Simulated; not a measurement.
# ScSi: sliding across a plane

The task, for ScSi: slide the crystal rigidly across a (0 -1 0) plane.

Program: an electronic-structure code. Level of theory: DFT PBE, scalar-relativistic, plane waves, PAW. These are calculated values, not measurements.

4 further runs of the same task are left out: 1 that didn't finish, 3 set aside as unsound or not needed.

## 1. The structure to begin with

Symmetry: Cmcm, No. 63, orthorhombic system. Conventional cell: a = 3.995 Å, b = 9.910 Å, c = 3.669 Å, α = 90.00°, β = 90.00°, γ = 90.00°. Around Sc (site symmetry m2m) lie 7 Si at 2.77 to 2.96 Å. Around Si (site symmetry m2m) lie 2 Si at 2.44 Å and 7 Sc at 2.77 to 2.96 Å.

Structure file:

```
CELL_PARAMETERS angstrom
-3.99468 0.00000 0.00000
0.00000 0.00000 -3.66891
0.00000 -9.91031 0.00000
ATOMIC_POSITIONS crystal
Sc 0.00000 0.75000 0.13908
Sc 0.50000 0.75000 0.63908
Sc 0.00000 0.25000 0.86092
Sc 0.50000 0.25000 0.36092
Si 0.00000 0.75000 0.41862
Si 0.50000 0.75000 0.91862
Si 0.00000 0.25000 0.58138
Si 0.50000 0.25000 0.08138
```

It goes back to an entry of the Materials Project.

It is built from the cell relaxed beforehand with the same method (18.16 Å³/atom).

## 2. The reference cell

The cell is repeated 2 times, 8 atoms in all. Reference values: F = -11093.2112 eV; pressure -0.01 GPa; largest force 0.013 eV/Å; gap on the mesh none (metal). It was computed beforehand with the settings of the runs below.

## 3. Next: sliding across a plane

The cut lies on the cell's a–b face, a (0 -1 0) plane of area 14.66 Å², between layers 2.20 Å apart (Sc below, Sc above); the cell is 9.9 Å thick. Vector c is tilted by f times 0·a + 1·b (length 3.669 Å) with the atoms' Cartesian places fixed: one unrelaxed fault per cell.

## 4. f = 0.200

input.yaml

```yaml
crystal:
  lattice:
    - [-3.9946803188, 0.0, 0.0]
    - [0.0, 0.0, -3.6689136657]
    - [0.0, -9.910306756, -0.7337827331]
  atoms:
    - { symbol: Sc, position: [0.0, 0.5721848761, 0.8890756194] }
    - { symbol: Sc, position: [0.5, 0.6721848761, 0.3890756194] }
    - { symbol: Sc, position: [0.0, 0.1278151239, 0.6109243806] }
    - { symbol: Sc, position: [0.5, 0.2278151239, 0.1109243806] }
    - { symbol: Si, position: [0.0, 0.71627508, 0.1686246002] }
    - { symbol: Si, position: [0.5, 0.61627508, 0.6686246002] }
    - { symbol: Si, position: [0.0, 0.18372492, 0.3313753998] }
    - { symbol: Si, position: [0.5, 0.08372492, 0.8313753998] }
basis:
  ecutwfc: 420
kpoints:
  mp_grid: { grid: [12, 13, 5] }
hamiltonian:
  xc: pbe
scf:
  occupations: { method: gaussian, width: 0.15 }
output:
  forces: true
  stress: true
  eigenvalues: true
  write_density: true
  write_potential: true
  elf: true
  volumetric_format: npy
```

Command:

```sh
> dft run input.yaml --threads 2 --pin off --max-ram 5120MiB --backend cpu --events-out ev --progress --plain --runs-dir out
```

Log (excerpt; [...] marks lines left out):

```text
Warning: RAYON_NUM_THREADS=2 ignored (pool sized by the plan → 2); use --threads N
[...]
Pseudopotentials: kind: paw
Pseudopotential: Sc, paw, valence charge 11, recommended cutoff 420 eV (normal), Sc.paw
Pseudopotential: Si, paw, valence charge 4, recommended cutoff 420 eV (normal), Si.paw
Functional definition: PBE
[...]
Crystal: 8 atoms, lattice volume = 145.247 Å³
Basis set: ecut = 420 eV, 2831 PW (Γ), exchange–correlation on 54×50×144 points (8 copies of the dense FFT grid, shifted against one another)
Bands: 38, of which v1, the nominal top of the filled ones, is band 30 counted from 1 (29 counted from 0)
Symmetry: 4 space group operations
Space group: P21/m (ITA 11), of the structure as read, at distance tolerance 5.3e-5 Å
k-points: 231 of 780
[...]
SCF iter   1: F=—  HF=-11092.922252 eV  |F-HF|=—  |Δ(HF+E_count)|=         —  Δρ=2.41e-3  dr2=6.80e-3  ethr=1.77e-3  ⟨swp⟩=5.9  Hψ=38367  notcnv=0
[...]
SCF iter   7: F=-11092.921341 eV  HF=-11092.921341 eV  |F-HF|=1.43e-8  |Δ(HF+E_count)|=   4.15e-8  Δρ=3.46e-6  dr2=2.94e-8  ethr=1.67e-10  ⟨swp⟩=11.7  Hψ=59780  notcnv=0
[...]
SCF converged after 7 iterations
Free energy (F): -11092.921341 eV
[...]
E sigma→0 (E₀):  -11092.896572 eV
Entropy (-TS):   -0.049537 eV (-6.192 meV/atom)
Fermi energy:    10.425568 eV
[...]
--- Forces (eV/Å), atoms counted from 1 ---
  atom   1  Sc    -0.00000000     0.24987438    -0.56108169
  atom   2  Sc    -0.00000000     0.08837376     0.00604169
  atom   3  Sc     0.00000000    -0.08837376    -0.00604169
  atom   4  Sc     0.00000000    -0.24987438     0.56108169
  atom   5  Si    -0.00000000     0.18069836     0.21997002
  atom   6  Si    -0.00000000     0.02289064     0.07558068
  atom   7  Si     0.00000000    -0.02289064    -0.07558068
  atom   8  Si     0.00000000    -0.18069836    -0.21997002
[...]
--- Stress (GPa, compression-positive) ---
        0.413467       0.000000      -0.000000
        0.000000      -0.397226      -1.827280
       -0.000000      -1.827280      -0.195804
  P = ⅓ Tr σ = -0.0599 GPa (-0.599 kbar)
--- Band table (eV; the first three rows and the last of 231) ---
[...]
```

Wall time 43 s (2 threads of Arm Neoverse V2, shared host); peak memory 1 GiB.

Density in a lattice plane of the grid's cell (edges 3.67 and 9.94 Å, at 0.000 of the third edge), which holds Sc and Si.

Ten even steps from ' ' (0.08 e/Å³) to '@' (7.38 e/Å³):
```
        ----    
      ::@@@@--  
      ..**##::  
                
                
                
==##--          
**@@**          
..==::          
                
                
                
                
                
                
                
                
                
                
                
```
Columns run along the first of these edges and rows up along the second, over one cell in 8 and 20 even steps from the bottom left corner. Atoms in the plane (fractional): Sc at (0.57, 0.89), Sc at (0.13, 0.61), Si at (0.72, 0.17), Si at (0.18, 0.33).

ELF in the same plane.

Ten even steps from ' ' (0.06) to '@' (0.80):
```
....  --%%%%--  
..::  %%--::%%  
----  ++%%####  
--==::  ::==    
................
::==..  --==::  
@@**%%....--..::
%%  ##==  ::  --
**%%##..  ::..  
      ..--==--..
%%%%%%%%**==++##
@@%%@@@@##--==%%
**==--**##--==##
##::::##%%++++%%
@@****@@@@**++@@
%%**++####::..**
%%==--**##--==++
%%++==##@@@@%%@@
**++++**##%%@@%%
----::        ::
```
Columns run along the first of these edges and rows up along the second, over one cell in 8 and 20 even steps from the bottom left corner. Atoms in the plane (fractional): Sc at (0.57, 0.89), Sc at (0.13, 0.61), Si at (0.72, 0.17), Si at (0.18, 0.33).

Both are smooth fields of the valence electrons: close to the nuclei they are not physical.

Maxima of ELF outside the ion cores: 0.84 beside Si, off the lines to its neighbours, 1.1 Å from Si; 0.84 on the Si–Sc line, 1.0 Å from Si; 0.80 on the Si–Si line, 1.1 Å from Si.

## 5. Variant: hubbard.sites [{species: Sc, l: d, u_eff: 6.0}], hubbard.double_counting amf, occupations.method tetrahedron, eigensolver.kind davidson, width left out

input.yaml: that of step 4 with these lines changed.

```diff
@@ -20,11 +20,9 @@
   xc: pbe
+  hubbard: { sites: [{ species: Sc, l: d, u_eff: 6.0 }], double_counting: amf }
 scf:
-  occupations: { method: gaussian, width: 0.15 }
+  occupations: { method: tetrahedron }
+  eigensolver: { kind: davidson }
 output:
   forces: true
+  eigenvalues: true
   stress: true
-  eigenvalues: true
-  write_density: true
-  write_potential: true
-  elf: true
-  volumetric_format: npy
```

Command:

```sh
> dft run input.yaml --threads 2 --pin off --max-ram 5120MiB --backend cpu --events-out ev --progress --plain --runs-dir out
```

Log (excerpt; [...] marks lines left out):

```text
Warning: output.forces, output.stress, relax.cell or npt_langevin: where a Kohn–Sham band that disperses or a degenerate level is filled in part under the method tetrahedron, the forces or the stress that this run publishes need not agree with its energy (scf.occupations.method in the [...]
Warning: RAYON_NUM_THREADS=2 ignored (pool sized by the plan → 2); use --threads N
Sc: projections on atomic orbitals take those of the free atom [Ne] 3s2 3p6 3d1 4s2, of charge +0.00 (hamiltonian.pseudopotentials.projection_atoms); the dataset's partial waves leave at most 3.7e-7 of an orbital's norm unspanned inside its sphere
Si: projections on atomic orbitals take those of the free atom [Ne] 3s2 3p2, of charge +0.00 (hamiltonian.pseudopotentials.projection_atoms); the dataset's partial waves leave at most 6.1e-8 of an orbital's norm unspanned inside its sphere
[...]
[... 2 set-up lines as earlier in the session ...]
[...]
Free energy (F): -11092.983652 eV
[...]
E sigma→0 (E₀):  -11092.983652 eV
Entropy (-TS):   -0.000085 eV (-0.011 meV/atom)
Fermi energy:    10.448375 eV
[...]
DFT+U double counting: amf (around mean field; hamiltonian.hubbard.double_counting)
--- Forces (eV/Å), atoms counted from 1 ---
  atom   1  Sc    -0.00000000     0.27688347    -0.53663901
  atom   2  Sc    -0.00000000     0.08473569     0.01336910
  atom   3  Sc     0.00000000    -0.08473569    -0.01336910
  atom   4  Sc     0.00000000    -0.27688347     0.53663901
  atom   5  Si    -0.00000000     0.34055893     0.17744321
  atom   6  Si    -0.00000000     0.20924834     0.07587664
  atom   7  Si     0.00000000    -0.20924834    -0.07587664
  atom   8  Si     0.00000000    -0.34055893    -0.17744321
[...]
--- Stress (GPa, compression-positive) ---
       -0.126737       0.000000      -0.000000
        0.000000       0.554471      -1.518086
       -0.000000      -1.518087      -0.486268
  P = ⅓ Tr σ = -0.0195 GPa (-0.195 kbar)
--- Band table (eV; the first three rows and the last of 231) ---
[...]
Occupation matrices written to <dir>
```

Run time: 71 s. Hardware: 2 threads of Arm Neoverse V2, shared host; peak memory 2.1 GiB.

| run | ending | energy change | pressure (GPa) | gap (eV) | force (eV/Å) | cycles | time |
| --- | --- | --- | --- | --- | --- | --- | --- |
| step 4 | converged | 0 | -0.1 | 0.00 | 0.61 | 7 | 43 s |
| variant | converged | -10.9 meV/atom (σ→0) (U changed: no physical gain or loss) | 0.0 | 0.00 | 0.60 | 10 | 71 s |

Changing the Hubbard U, smearing and solver moves the energy by -10.9 meV/atom (σ→0 values). The U term adds an energy of its own, so the shift says nothing about which run is better.

## 6. Point f = 0.400

input.yaml

```yaml
crystal:
  lattice:
    - [-3.9946803188, 0.0, 0.0]
    - [0.0, 0.0, -3.6689136657]
    - [0.0, -9.910306756, -1.4675654663]
  atoms:
    - { symbol: Sc, position: [0.0, 0.3943697522, 0.8890756194] }
    - { symbol: Sc, position: [0.5, 0.5943697522, 0.3890756194] }
    - { symbol: Sc, position: [0.0, 0.0056302478, 0.6109243806] }
    - { symbol: Sc, position: [0.5, 0.2056302478, 0.1109243806] }
    - { symbol: Si, position: [0.0, 0.6825501599, 0.1686246002] }
    - { symbol: Si, position: [0.5, 0.4825501599, 0.6686246002] }
    - { symbol: Si, position: [0.0, 0.1174498401, 0.3313753998] }
    - { symbol: Si, position: [0.5, -0.0825501599, 0.8313753998] }
basis:
  ecutwfc: 420
kpoints:
  mp_grid: { grid: [12, 13, 5] }
hamiltonian:
  xc: pbe
scf:
  occupations: { method: gaussian, width: 0.15 }
output:
  forces: true
  stress: true
  eigenvalues: true
```

Command:

```sh
> dft run input.yaml --threads 2 --pin off --max-ram 5120MiB --backend cpu --events-out ev --progress --plain --runs-dir out
```

Log (excerpt; [...] marks lines left out):

```text
Warning: RAYON_NUM_THREADS=2 ignored (pool sized by the plan → 2); use --threads N
[...]
[... 4 set-up lines as earlier in the session ...]
[...]
Crystal: 8 atoms, lattice volume = 145.247 Å³
Basis set: ecut = 420 eV, 2839 PW (Γ), exchange–correlation on 54×50×144 points (8 copies of the dense FFT grid, shifted against one another)
Bands: 38, of which v1, the nominal top of the filled ones, is band 30 counted from 1 (29 counted from 0)
[... 2 set-up lines as earlier in the session ...]
k-points: 231 of 780
[...]
SCF iter   1: F=—  HF=-11092.354825 eV  |F-HF|=—  |Δ(HF+E_count)|=         —  Δρ=3.05e-3  dr2=2.67e-2  ethr=1.77e-3  ⟨swp⟩=5.8  Hψ=38126  notcnv=0
[...]
SCF converged after 7 iterations
Free energy (F): -11092.352604 eV
[...]
E sigma→0 (E₀):  -11092.330727 eV
Entropy (-TS):   -0.043753 eV (-5.469 meV/atom)
Fermi energy:    10.502811 eV
[...]
--- Forces (eV/Å), atoms counted from 1 ---
  atom   1  Sc    -0.00000000     0.78672493    -0.46682438
  atom   2  Sc    -0.00000000     0.25221662    -0.01260695
  atom   3  Sc     0.00000000    -0.25221662     0.01260695
  atom   4  Sc     0.00000000    -0.78672493     0.46682438
  atom   5  Si    -0.00000000     0.47424950     0.14887713
  atom   6  Si     0.00000000     0.17527944     0.03243102
  atom   7  Si    -0.00000000    -0.17527944    -0.03243102
  atom   8  Si     0.00000000    -0.47424950    -0.14887713
[...]
--- Stress (GPa, compression-positive) ---
        1.176249       0.000000      -0.000000
        0.000000      -0.190938      -1.536940
       -0.000000      -1.536940      -0.967305
  P = ⅓ Tr σ = 0.0060 GPa (0.060 kbar)
--- Band table (eV; the first three rows and the last of 231) ---
[...]
```

It took 31 s on 2 threads of Arm Neoverse V2, shared host; peak memory 1 GiB.

## 7. f = 0.100

input.yaml

```yaml
crystal:
  lattice:
    - [-3.9946803188, 0.0, 0.0]
    - [0.0, 0.0, -3.6689136657]
    - [0.0, -9.910306756, -0.3668913666]
  atoms:
    - { symbol: Sc, position: [0.0, 0.6610924381, 0.8890756194] }
    - { symbol: Sc, position: [0.5, 0.7110924381, 0.3890756194] }
    - { symbol: Sc, position: [0.0, 0.1889075619, 0.6109243806] }
    - { symbol: Sc, position: [0.5, 0.2389075619, 0.1109243806] }
    - { symbol: Si, position: [0.0, 0.73313754, 0.1686246002] }
    - { symbol: Si, position: [0.5, 0.68313754, 0.6686246002] }
    - { symbol: Si, position: [0.0, 0.21686246, 0.3313753998] }
    - { symbol: Si, position: [0.5, 0.16686246, 0.8313753998] }
basis:
  ecutwfc: 420
kpoints:
  mp_grid: { grid: [12, 13, 5] }
hamiltonian:
  xc: pbe
scf:
  occupations: { method: gaussian, width: 0.15 }
output:
  forces: true
  stress: true
  eigenvalues: true
```

Command:

```sh
> dft run input.yaml --threads 2 --pin off --max-ram 5120MiB --backend cpu --events-out ev --progress --plain --runs-dir out
```

Log (excerpt; [...] marks lines left out):

```text
Warning: RAYON_NUM_THREADS=2 ignored (pool sized by the plan → 2); use --threads N
[...]
[... 4 set-up lines as earlier in the session ...]
[...]
Crystal: 8 atoms, lattice volume = 145.247 Å³
Basis set: ecut = 420 eV, 2823 PW (Γ), exchange–correlation on 54×50×144 points (8 copies of the dense FFT grid, shifted against one another)
Bands: 38, of which v1, the nominal top of the filled ones, is band 30 counted from 1 (29 counted from 0)
[... 2 set-up lines as earlier in the session ...]
k-points: 231 of 780
[...]
SCF iter   1: F=—  HF=-11093.134615 eV  |F-HF|=—  |Δ(HF+E_count)|=         —  Δρ=2.24e-3  dr2=4.87e-3  ethr=1.77e-3  ⟨swp⟩=5.9  Hψ=38378  notcnv=0
[...]
SCF converged after 7 iterations
Free energy (F): -11093.134288 eV
[...]
E sigma→0 (E₀):  -11093.108374 eV
Entropy (-TS):   -0.051828 eV (-6.479 meV/atom)
Fermi energy:    10.403830 eV
[...]
--- Forces (eV/Å), atoms counted from 1 ---
  atom   1  Sc    -0.00000000     0.07336851    -0.32342024
  atom   2  Sc    -0.00000000     0.02651688     0.01455204
  atom   3  Sc     0.00000000    -0.02651688    -0.01455204
  atom   4  Sc     0.00000000    -0.07336851     0.32342024
  atom   5  Si    -0.00000000     0.04219190     0.12225252
  atom   6  Si    -0.00000000    -0.00722964     0.05168001
  atom   7  Si     0.00000000     0.00722964    -0.05168001
  atom   8  Si     0.00000000    -0.04219190    -0.12225252
[...]
--- Stress (GPa, compression-positive) ---
        0.106258       0.000000      -0.000000
        0.000000      -0.136460      -1.015452
       -0.000000      -1.015452      -0.047673
  P = ⅓ Tr σ = -0.0260 GPa (-0.260 kbar)
--- Band table (eV; the first three rows and the last of 231) ---
[...]
```

It took 31 s on 2 threads of Arm Neoverse V2, shared host; peak memory 1 GiB.

## 8. f = 0.300

input.yaml

```yaml
crystal:
  lattice:
    - [-3.9946803188, 0.0, 0.0]
    - [0.0, 0.0, -3.6689136657]
    - [0.0, -9.910306756, -1.1006740997]
  atoms:
    - { symbol: Sc, position: [0.0, 0.4832773142, 0.8890756194] }
    - { symbol: Sc, position: [0.5, 0.6332773142, 0.3890756194] }
    - { symbol: Sc, position: [0.0, 0.0667226858, 0.6109243806] }
    - { symbol: Sc, position: [0.5, 0.2167226858, 0.1109243806] }
    - { symbol: Si, position: [0.0, 0.6994126199, 0.1686246002] }
    - { symbol: Si, position: [0.5, 0.5494126199, 0.6686246002] }
    - { symbol: Si, position: [0.0, 0.1505873801, 0.3313753998] }
    - { symbol: Si, position: [0.5, 0.0005873801, 0.8313753998] }
basis:
  ecutwfc: 420
kpoints:
  mp_grid: { grid: [12, 13, 5] }
hamiltonian:
  xc: pbe
scf:
  occupations: { method: gaussian, width: 0.15 }
output:
  forces: true
  stress: true
  eigenvalues: true
```

Command:

```sh
> dft run input.yaml --threads 2 --pin off --max-ram 5120MiB --backend cpu --events-out ev --progress --plain --runs-dir out
```

Log (excerpt; [...] marks lines left out):

```text
[...]
SCF converged after 7 iterations
Free energy (F): -11092.626407 eV
[...]
E sigma→0 (E₀):  -11092.603300 eV
Entropy (-TS):   -0.046214 eV (-5.777 meV/atom)
Fermi energy:    10.462690 eV
[...]
--- Forces (eV/Å), atoms counted from 1 ---
  atom   1  Sc    -0.00000000     0.51135469    -0.65215905
  atom   2  Sc    -0.00000000     0.17305859    -0.01139550
  atom   3  Sc     0.00000000    -0.17305859     0.01139550
  atom   4  Sc     0.00000000    -0.51135469     0.65215905
  atom   5  Si    -0.00000000     0.34897821     0.23438326
  atom   6  Si     0.00000000     0.09421964     0.06295486
  atom   7  Si    -0.00000000    -0.09421964    -0.06295486
  atom   8  Si     0.00000000    -0.34897821    -0.23438326
[...]
--- Stress (GPa, compression-positive) ---
        0.827986       0.000000      -0.000000
        0.000000      -0.419904      -2.151002
       -0.000000      -2.151002      -0.562167
  P = ⅓ Tr σ = -0.0514 GPa (-0.514 kbar)
--- Band table (eV; the first three rows and the last of 231) ---
[...]
```

Run time: 31 s. Hardware: 2 threads of Arm Neoverse V2, shared host; peak memory 1 GiB.

## 9. Changing settings: xc_grid 2, preconditioner resta

input.yaml: that of step 8 with these lines changed.

```diff
@@ -16,2 +16,3 @@
   ecutwfc: 420
+  xc_grid: 2
 kpoints:
@@ -22,5 +23,6 @@
   occupations: { method: gaussian, width: 0.15 }
+  mixing: { preconditioner: resta }
 output:
   forces: true
+  eigenvalues: true
   stress: true
-  eigenvalues: true
```

Command:

```sh
> dft run input.yaml --threads 2 --pin off --max-ram 5120MiB --backend cpu --events-out ev --progress --plain --runs-dir out
```

Log (excerpt; [...] marks lines left out):

```text
Warning: RAYON_NUM_THREADS=2 ignored (pool sized by the plan → 2); use --threads N
[...]
[... 4 set-up lines as earlier in the session ...]
[...]
Crystal: 8 atoms, lattice volume = 145.247 Å³
Basis set: ecut = 420 eV, 2837 PW (Γ), exchange–correlation on 54×50×144 points (8 copies of the dense FFT grid, shifted against one another)
Bands: 38, of which v1, the nominal top of the filled ones, is band 30 counted from 1 (29 counted from 0)
[... 2 set-up lines as earlier in the session ...]
k-points: 231 of 780
[...]
SCF iter   1: F=—  HF=-11092.627467 eV  |F-HF|=—  |Δ(HF+E_count)|=         —  Δρ=2.65e-3  dr2=9.38e-3  ethr=1.77e-3  ⟨swp⟩=5.8  Hψ=38254  notcnv=0
[...]
SCF converged after 8 iterations
Free energy (F): -11092.626407 eV
[...]
E sigma→0 (E₀):  -11092.603300 eV
Entropy (-TS):   -0.046214 eV (-5.777 meV/atom)
Fermi energy:    10.462684 eV
[...]
--- Forces (eV/Å), atoms counted from 1 ---
  atom   1  Sc    -0.00000000     0.51148860    -0.65213766
  atom   2  Sc    -0.00000000     0.17296899    -0.01139198
  atom   3  Sc     0.00000000    -0.17296899     0.01139198
  atom   4  Sc     0.00000000    -0.51148860     0.65213766
  atom   5  Si    -0.00000000     0.34895511     0.23438035
  atom   6  Si     0.00000000     0.09426013     0.06295949
  atom   7  Si    -0.00000000    -0.09426013    -0.06295949
  atom   8  Si     0.00000000    -0.34895511    -0.23438035
[...]
--- Stress (GPa, compression-positive) ---
        0.827972       0.000000      -0.000000
        0.000000      -0.419973      -2.150957
       -0.000000      -2.150957      -0.562163
  P = ⅓ Tr σ = -0.0514 GPa (-0.514 kbar)
--- Band table (eV; the first three rows and the last of 231) ---
[...]
```

It took 36 s on 2 threads of Arm Neoverse V2, shared host; peak memory 1 GiB.

| run | ending | energy change | pressure (GPa) | gap (eV) | force (eV/Å) | cycles | time |
| --- | --- | --- | --- | --- | --- | --- | --- |
| step 8 | converged | 0 | -0.1 | 0.00 | 0.83 | 7 | 31 s |
| variant | converged | 0.0 meV/atom | -0.1 | 0.00 | 0.83 | 8 | 36 s |

The changed mixing doesn't alter the result here (within 0.5 meV/atom). Cost: 8 SCF cycles against 7.

## 10. The scan collected

All points in order; energies are free energies above the reference cell:

| f | γ (mJ/m²) | shear traction (GPa) |
| --- | --- | --- |
| 0.000 | 0 | 0.0 |
| 0.100 | 84 | 4.5 |
| 0.200 | 317 | 7.9 |
| 0.300 | 639 | 9.1 |
| 0.400 | 939 | 6.4 |

Not run, since symmetry makes them alike: 0.600 repeats 0.400, 0.800 repeats 0.200. Energy, pressure and gap are the same there.

## 11. Results

```
                                                                                                                                                                                 quantity                   value
                                                                                                                                                             highest fault energy sampled  939 mJ/m² at f = 0.400
                                                                                                                                                           largest shear traction sampled                 9.1 GPa
step 5, run with hubbard.sites [{species: Sc, l: d, u_eff: 6.0}], hubbard.double_counting amf, occupations.method tetrahedron, eigensolver.kind davidson, width left out (against step 4)          -10.9 meV/atom
                                                                                                                        step 9, run with xc_grid 2, preconditioner resta (against step 8)            0.0 meV/atom
```

In words: Of the points run, the one at f = 0.400 is highest, 939 mJ/m². Nothing is relaxed, so these energies are upper bounds; letting the layers move apart would lower them.
